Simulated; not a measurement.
LiPt (P-6m2); total moment held at 1.2 μB.

```xyz
2
Lattice="2.7280 0.0000 0.0000 -1.3640 2.3625 0.0000 0.0000 0.0000 4.2260" Properties=species:S:1:pos:R:3 pbc="T T T"
Li    0.0000    0.0000    2.1130
Pt    1.3640    0.7875    0.0000
```

Geometry: a structure as deposited in COD; nothing is relaxed.

Functional, mesh and filling: PBE, 14×14×8 k mesh, Fermi–Dirac smearing of 0.08 eV. PAW means the program on its default frozen-core files. Site moments are integrated in spheres about the atoms. Start moments (μB): Pt2 1.2.

The self-consistent cycle went as follows.

```
iteration  Harris–Foulkes energy less the last (meV)  density residual (eV)  M (μB)  ∫|m| (μB)
        1                                  -2090.208                1.0e+01  1.2000     1.2000
        2                                   -701.772                3.1e+00  1.2000     1.2000
        3                                      4.757                4.5e-02  1.2000     1.2000
        4                                     -1.449                1.3e-02  1.2000     1.2000
        5                                      0.232                1.8e-04  1.2000     1.2000
        6                                      0.012                1.5e-05  1.2000     1.2000
        7                                      0.000                2.2e-07  1.2000     1.2000
        8                                      0.000                2.3e-09  1.2000     1.2000
```

Site moments (μB): Li1 0.12, Pt2 0.82. Cell moment 1.20 μB.

The runs typed with the search for lower states off end where their start leads. Spin–orbit coupling is left out although heavy atoms are present. None of this fixes the real material's magnetic order: only patterns that fit the cell were computed, at zero temperature, with a functional that can overstate moments.

Run time: the run behind this (2 atoms in its input) took 8.1 s of wall time on one thread of AMD EPYC 7R43 (Zen 3), with a peak memory of 0.43 GiB. Command: `dft run input.yaml --threads 1 --pin off --max-ram 3072MiB --backend cpu --events-out ev --progress --plain --runs-dir out`. The host was shared, so the time is rough. The program was a development build.
